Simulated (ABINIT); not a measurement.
Crystal: CdCl2.

```
Cd Cl
1.0
     1.92500    1.11140    5.82000
    -1.92500    1.11140    5.82000
     0.00000   -2.22280    5.82000
Cd Cl
1 2
Direct
  0.00000 0.00000 0.00000
  0.75000 0.75000 0.75000
  0.25000 0.25000 0.25000
```

| Property | Result |
| --- | --- |
| Program | ABINIT 10.8.3 (patched build) |
| Task | single point |
| Functional | PBE |
| Potentials or basis | JTH PAW PBE v2.0 |
| Cutoff | 680 eV |
| k mesh | 8 × 8 × 8 |
| Occupations | fermi-dirac, width 0.05 eV |
| Spin | no spin polarisation |

On this cell: pressure 1.4 GPa; largest force 0.070 eV/Å; band gap on the k mesh 3.40 eV, indirect (least direct gap 3.61 eV).

The same run follows on a disturbed copy (atoms moved at random, drawn with an rms of 0.05 Å):

```
Cd Cl
1.0
     1.92500    1.11140    5.82000
    -1.92500    1.11140    5.82000
     0.00000   -2.22280    5.82000
Cd Cl
1 2
Direct
  0.00264 0.99936 0.00238
  0.75445 0.73800 0.75479
  0.23939 0.24912 0.25854
```

What changes?

The energy moves by +2.7 meV/atom; pressure 1.4 GPa; largest force 0.280 eV/Å; band gap on the k mesh 3.39 eV, indirect (least direct gap 3.59 eV).

Forces on the atoms (eV/Å):
```
Cd   0.020 -0.072 -0.270
Cl  -0.060  0.030  0.057
Cl   0.040  0.043  0.213
```

Stress tensor (GPa, compression positive):
```
 1.52 -0.06 -0.26
-0.06  1.49 -0.04
-0.26 -0.04  1.24
```

Caveats: the cell's inner coordinates are idealised or old, which leaves forces on the atoms.

A k mesh can miss the band edges.

Timing: of two timed runs behind this (PBE single point; inputs of 3 atoms), the shorter took 7.7 min of wall time and the longer 28 min, on one thread of Arm Neoverse V1. Launch command: `abinit run.abi > log 2>&1`. The hosts were shared, so the times are rough.
